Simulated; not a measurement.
Computed with DFT PBE, scalar-relativistic, plane waves, PAW. All cells share a 420 eV cutoff and Γ-centred k meshes spaced at most about 0.3 Å⁻¹ (about 0.25 or finer for metals, 2π included). No spin polarisation.

Temperature and zero-point effects are left out.

Task: Order these relaxed structures of Pd4S by energy, lowest first, with the energy over the lowest of them.
A.

```cif
data_structure
_symmetry_space_group_name_H-M 'P6/mmm'
_symmetry_Int_Tables_number 191
_cell_length_a 4.4085
_cell_length_b 4.4085
_cell_length_c 7.0594
_cell_angle_alpha 90.000
_cell_angle_beta 90.000
_cell_angle_gamma 120.000
_cell_volume 118.82
loop_
_atom_site_label
_atom_site_type_symbol
_atom_site_symmetry_multiplicity
_atom_site_Wyckoff_symbol
_atom_site_fract_x
_atom_site_fract_y
_atom_site_fract_z
_atom_site_occupancy
Pd1 Pd 2 e 0.00000 0.00000 0.69176 1
Pd2 Pd 2 c 0.33333 0.66667 0.00000 1
S1 S 1 a 0.00000 0.00000 0.00000 1
```

B.

```cif
data_structure
_symmetry_space_group_name_H-M 'P6mm'
_symmetry_Int_Tables_number 183
_cell_length_a 5.1524
_cell_length_b 5.1524
_cell_length_c 4.4875
_cell_angle_alpha 90.000
_cell_angle_beta 90.000
_cell_angle_gamma 120.000
_cell_volume 103.17
loop_
_atom_site_label
_atom_site_type_symbol
_atom_site_symmetry_multiplicity
_atom_site_Wyckoff_symbol
_atom_site_fract_x
_atom_site_fract_y
_atom_site_fract_z
_atom_site_occupancy
Pd1 Pd 1 a 0.00000 0.00000 0.76314 1
Pd2 Pd 3 c 0.50000 0.00000 0.09059 1
S1 S 1 a 0.00000 0.00000 0.25600 1
```

Result: B (0 meV/atom), A (334 meV/atom). Forms: B P6mm; A P6/mmm. Counting Pd atoms around S (those within 1.25 times the shortest such distance or 1.15 times the sum of covalent radii; a plus sign parts nearer from farther groups): B has S 2+6; A has S 2+6. Both come from invented guesses. The lowest form computed isn't among them: it has space group P-42_1c (No. 114), 15.2 Å³/atom, is reached from a Materials Project cell and lies 0.49 eV/atom below the best shown. Even the lowest of the cells shown lies +0.31 eV/atom against the elements.

Cells relaxed within their symmetry can be saddle points. Some types were kept out of the candidates beforehand, so the set may lack a known form.
